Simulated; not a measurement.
Crystal: SnS.

```
Sn S
1.0
     2.07400   -5.74000    0.00000
     2.07400    5.74000    0.00000
     0.00000    0.00000    4.17700
Sn S
2 2
Direct
  0.12000 0.88000 0.75000
  0.88000 0.12000 0.25000
  0.34900 0.65100 0.75000
  0.65100 0.34900 0.25000
```

Measurements of this composition are mostly on another form, of space group No. 62.

| Item | Value |
| --- | --- |
| Program | unnamed code |
| Task | relaxation of cell and atoms |
| Functional | LDA |
| Potentials or basis | built-in PAW |
| Cutoff | 420 eV (not typed: the program's choice for these potentials) |
| k mesh | 7 × 7 × 7 |
| Occupations | fermi-dirac, width 0.05 eV |
| Spin | no spin polarisation |

At the start: volume 24.86 Å³/atom.

Task: How do energy, volume and symmetry change on relaxing?

Result: It ends after 8 steps and the volume is 22.38 Å³/atom (-10.0 %); space group Cmcm (No. 63, to 0.05 Å).

The path:
| step | energy change (eV) | largest force (eV/Å) | volume (Å³) |
| --- | --- | --- | --- |
| 1 | 0.0000 | 0.5682 | 99.45 |
| 2 | -0.1732 | 0.4389 | 87.97 |
| 3 | -0.2027 | 0.1058 | 88.56 |
| 4 | -0.2080 | 0.0271 | 90.61 |
| 5 | -0.2099 | 0.0322 | 89.61 |
| 6 | -0.2101 | 0.0123 | 89.54 |
| 7 | -0.2101 | 0.0010 | 89.54 |
| 8 | -0.2086 | 0.0017 | 89.54 |

Final structure:
```
Sn S
1.0
     2.00203   -5.59257    0.00000
     2.00203    5.59257    0.00000
     0.00000    0.00000    3.99856
Sn S
2 2
Direct
  0.12258 0.87742 0.75000
  0.87742 0.12258 0.25000
  0.35291 0.64709 0.75000
  0.64709 0.35291 0.25000
```

Caveat: the plane-wave basis is chosen anew once the cell has moved, so the energies of steps on either side of that aren't comparable; the PAW data sets come from PBE, with cores solved anew for the run's functional, which leaves a small shift of forces and pressure.

The LDA cell relaxation behind this (4 atoms in its input) took 48 s of wall time on 2 threads of Intel Xeon at 2.7 GHz, with a peak memory of 0.48 GiB. Launch command: `dft run input.yaml --threads 2 --pin off --max-ram 5632MiB --backend cpu --events-out ev --progress --plain --runs-dir out`. The host was shared with other jobs. The program was a development build.
